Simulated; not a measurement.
## GdCu under changes of volume

One of the cells (21.474 Å³/atom); the others are scaled copies at fixed shape and fractional positions:

```
CELL_PARAMETERS angstrom
3.50200 0.00000 0.00000
0.00000 3.50200 0.00000
0.00000 0.00000 3.50200
ATOMIC_POSITIONS crystal
Gd 0.50000 0.50000 0.50000
Cu 0.00000 0.00000 0.00000
```

* Program: an electronic-structure code
* Functional: PBE
* Potentials or basis: built-in PAW
* Cutoff: 420 eV (not typed: the program's choice for these potentials)
* k mesh: 8 × 8 × 8
* Occupations: fermi-dirac, width 0.05 eV
* Spin: collinear spin, ferromagnetic start
* Starting moments: [7.0, 0.6] μB

| volume (Å³/atom) | energy over the lowest point (meV/atom) | pressure (GPa) |
| --- | --- | --- |
| 20.186 | ? | ? |
| 20.615 | 9.92 | 3.4 |
| 21.045 | 2.99 | 1.9 |
| 21.474 | 0.00 | 0.5 |
| 21.904 | 0.54 | -0.8 |
| 22.333 | 4.28 | -1.9 |
| 22.763 | 10.88 | -2.9 |

Q: What does the run at 20.186 Å³/atom give?

A: Energy over the lowest point 21.21 meV/atom; pressure 5.1 GPa.

Worked out: A Birch-Murnaghan fit of order 3 (a polynomial in V^(-2/3)) to the other rows has its minimum at 21.62 Å³/atom with B0 = V·E''(V) = 64 GPa and B' = 4.3. It gives 21.21 meV/atom at 20.186 Å³/atom, against the run's 21.21, and -dE/dV = 5.1 GPa, against 5.1.

Energies are extrapolated to zero smearing.

Caveats: without U or exact exchange the f levels are misplaced, which can close gaps and shift moments and volumes.

Run times: 7 timed runs behind this (PBE single point; inputs of 2 atoms) took 5.1 to 7.6 s of wall time each (median 5.7 s), on 2 threads of Intel Xeon Platinum 8488C (Sapphire Rapids). Launch command: `dft run input.yaml --threads 2 --pin off --max-ram 5120MiB --backend cpu --events-out ev --progress --plain --runs-dir out`. The hosts were shared, and the program was a development build.
